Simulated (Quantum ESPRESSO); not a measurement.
Crystal: WO3.

```
CELL_PARAMETERS angstrom
5.30310 0.00000 0.00000
0.00000 5.30310 0.00000
0.00000 0.00000 3.93480
ATOMIC_POSITIONS crystal
W 0.00000 0.50000 0.06640
W 0.50000 0.00000 0.93360
O 0.00000 0.50000 0.50600
O 0.50000 0.00000 0.49400
O 0.25000 0.25000 0.00000
O 0.75000 0.25000 0.00000
O 0.75000 0.75000 0.00000
O 0.25000 0.75000 0.00000
```

Base run:

- Program: Quantum ESPRESSO 7.5
- Functional: PBE
- Potentials or basis: SSSP 1.3 efficiency PBE
- Cutoff: 748 eV
- Density cutoff: 5987 eV
- k mesh: 5 × 5 × 7
- Occupations: fermi-dirac, width 0.05 eV
- Spin: no spin polarisation

Its results: band gap on the k mesh 0.65 eV, indirect (least direct gap 0.66 eV); pressure 9.1 GPa; largest force 1.434 eV/Å.

**Question.** The run is repeated on the same cell with these changes: functional from PBE to LDA; potentials or basis from SSSP 1.3 efficiency PBE to GBRV 1.5 LDA; cutoff from 748 eV to 762 eV; density cutoff from 5987 eV to 6095 eV. What comes out?

**Answer.** Band gap on the k mesh 0.53 eV, indirect (least direct gap 0.54 eV); pressure 0.4 GPa; largest force 1.251 eV/Å.

Caveats: spin-orbit coupling is left out, which moves the levels of the heavy elements; the cell was measured hot, at 1200 K; forces of over 1 eV/Å show positions far from the minimum, so gaps and moduli don't describe the material at rest; an odd mesh through Γ misses points on the zone boundary, where band edges often lie (some runs).

Wall time of the runs with 8 atoms in the input: PBE single point, 49 s; LDA band structure, 2.2 min. They ran on 2 MPI ranks of Intel Xeon 6975P-C (Granite Rapids). Each time covers all that its run computed. The hosts were shared with other jobs.
